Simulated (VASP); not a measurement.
Here is a VASP 6.6.1 calculation.

Contents of INCAR:

```
PREC = Accurate
ENCUT = 520
EDIFF = 1E-7
ISMEAR = 0
SIGMA = 0.05
LREAL = F
LASPH = T
NELM = 100
ALGO = Fast
ISIF = 2
LWAVE = F
LCHARG = F
GGA = PE
IVDW = 12
NBANDS = 46
```

KPOINTS

```
regular mesh
0
Gamma
  6 6 4
```

Contents of POSCAR:

```
BiF3
1.0
    4.1114398454      0.0000000000      0.0000000000
   -2.0557199227      3.5606113522      0.0000000000
    0.0000000000      0.0000000000      7.1971956083
Bi F
2 6
Direct
    0.3333333333      0.6666666667      0.2594485126
    0.6666666667      0.3333333333      0.7405514874
    0.0000000000      0.0000000000      0.7665974532
    0.0000000000      0.0000000000      0.2334025468
    0.6666666667      0.3333333333      0.0535098078
    0.6666666667      0.3333333333      0.3978601398
    0.3333333333      0.6666666667      0.6021398602
    0.3333333333      0.6666666667      0.9464901922
```

Potentials or basis: VASP PAW PBE potentials, release 64 (Bi_d, F).

The run is started by

```console
$ cat potpaw_PBE.64/Bi_d/POTCAR potpaw_PBE.64/F/POTCAR > POTCAR
$ mpirun -np 1 vasp_std > vasp.out
```

**Question.** Predict the dispersion energy per atom.

**Answer.** -0.172 eV.

**Question.** Predict the band gap on the k mesh.

**Answer.** 4.73 eV, indirect (least direct gap 4.81 eV).

Forces on the atoms (eV/Å):
```
Bi   0.000  0.000 -1.686
Bi   0.000  0.000  1.686
F    0.000  0.000 -0.299
F    0.000  0.000  0.299
F    0.000  0.000  0.252
F    0.000  0.000  0.474
F    0.000  0.000 -0.474
F    0.000  0.000 -0.252
```

Caveat: spin-orbit coupling is left out, which as a rule narrows the gap of such compounds by several tenths of an eV; forces of over 1 eV/Å show positions far from the minimum, so gaps and moduli don't describe the material at rest. A k mesh can miss the band edges.

The PBE+D3(BJ) single point behind this (8 atoms in its input) took 2 min on one MPI rank of Intel Xeon Platinum 8259CL (Skylake/Cascade Lake). The host was shared, so the time is rough.
